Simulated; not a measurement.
A plane-wave DFT run (scalar-relativistic PAW potentials unless the input names others): input and command.

```yaml
crystal:
  lattice:
    - [0.0, 2.1633105193, 1.6873822051]
    - [2.1633105193, 0.0, 1.6873822051]
    - [2.1633105193, 2.1633105193, 0.0]
  atoms:
    - { symbol: Al, position: [0.0, 0.0, 0.0] }
basis:
  ecutwfc: 420
  ecutrho_ratio: 2
kpoints:
  mp_grid: { grid: [28, 28, 28] }
hamiltonian:
  xc: pbe
  dispersion: d3bj
scf:
  occupations: { method: gaussian, width: 0.15 }
  max_iter: 60
output:
  forces: true
  eigenvalues: true
  stress: true
```

```bash
dft run input.yaml --threads 1 --pin off --max-ram 2560MiB --backend cpu --events-out ev --progress --plain --runs-dir out
```

Abridged log:
```
Warning: basis.ecutrho_ratio = 2 (ecutrho = 840 eV) is below the records' recommended 1680 eV
Basis set: ecut = 420 eV, 337 PW (Γ), exchange–correlation on 32×32×36 points (8 copies of the dense FFT grid, shifted against one another)
Bands: 6, of which v1, the nominal top of the filled ones, is band 2 counted from 1 (1 counted from 0)
Symmetry: 16 space group operations
k-points: 1639 of 21952
SCF iter   1: F=—  HF=-537.757636 eV  |F-HF|=—  |Δ(HF+E_count)|=         —  Δρ=5.41e-4  dr2=2.45e-5  ethr=1.77e-3  ⟨swp⟩=4.6  Hψ=83701  notcnv=0
SCF iter   2: F=—  HF=-537.757682 eV  |F-HF|=—  |Δ(HF+E_count)|=   4.55e-5  Δρ=2.66e-4  dr2=5.62e-6  ethr=8.17e-7  ⟨swp⟩=1.9  Hψ=24952  notcnv=0
SCF iter   3: F=-537.757686 eV  HF=-537.757686 eV  |F-HF|=5.77e-9  |Δ(HF+E_count)|=   3.86e-6  Δρ=9.53e-6  dr2=5.18e-9  ethr=1.87e-7  ⟨swp⟩=1.8  Hψ=11275  notcnv=0
SCF iter   4: F=-537.757686 eV  HF=-537.757686 eV  |F-HF|=4.23e-10  |Δ(HF+E_count)|=   5.36e-9  Δρ=2.70e-6  dr2=4.21e-10  ethr=1.73e-10  ⟨swp⟩=1.8  Hψ=10700  notcnv=0
SCF iter   5: F=-537.757686 eV  HF=-537.757686 eV  |F-HF|=4.55e-13  |Δ(HF+E_count)|=  4.65e-10  Δρ=5.48e-8  dr2=3.51e-13  ethr=1.40e-11  ⟨swp⟩=2.0  Hψ=11618  notcnv=0
SCF iter   6: F=-537.757686 eV  HF=-537.757686 eV  |F-HF|=0.00e0  |Δ(HF+E_count)|=  2.27e-13  Δρ=5.12e-9  dr2=4.15e-15  ethr=1.00e-12  ⟨swp⟩=2.0  Hψ=31849  notcnv=0
SCF 1 converged in 6 iterations: F = -537.757686 eV  dr2 = 4.15e-15
SCF converged after 6 iterations
Free energy (F): -537.757686 eV
Harris-Foulkes:  -537.757686 eV  (|F-HF|=0.00e0)
Internal energy: -537.752918 eV  (E = F + TS)
E sigma→0 (E₀):  -537.755302 eV
Entropy (-TS):   -0.004768 eV (-4.768 meV/atom)
Fermi energy:    8.399853 eV
  E_disp       = -0.351674  (pairwise vdW)
--- Forces (eV/Å), atoms counted from 1 ---
  atom   1  Al     0.00000000     0.00000000     0.00000000
--- Stress (GPa, compression-positive) ---
        0.083510       0.000000       0.000000
        0.000000       0.083510       0.000000
        0.000000       0.000000       4.934156
  P = ⅓ Tr σ = 1.7004 GPa (17.004 kbar)
settings of this run that can trade accuracy for cost: basis.ecutrho_ratio < 4. Do not mix this run's numbers with those of runs without the same settings; the input reference describes each key
```

One setting here is unusual or wrong in general: a density cutoff too low for products of the waves, which reach up to 4 times the waves' cutoff (basis.ecutrho_ratio: not typed → 2). For this cell it did little harm to the result: the run converged in 6 SCF iterations (reference: 6) with an energy at zero smearing 0.22 meV/atom below the reference's, pressure 1.70 GPa, largest force 0.000 eV/Å, no gap on the mesh. A reference run from the same start on usual settings converged with pressure 1.70 GPa, largest force 0.000 eV/Å, no gap on the mesh.

It took 4.7 s on 1 thread of AMD EPYC 9R45 96-Core Processor (Zen 5) (shared host), peak memory 0.62 GiB.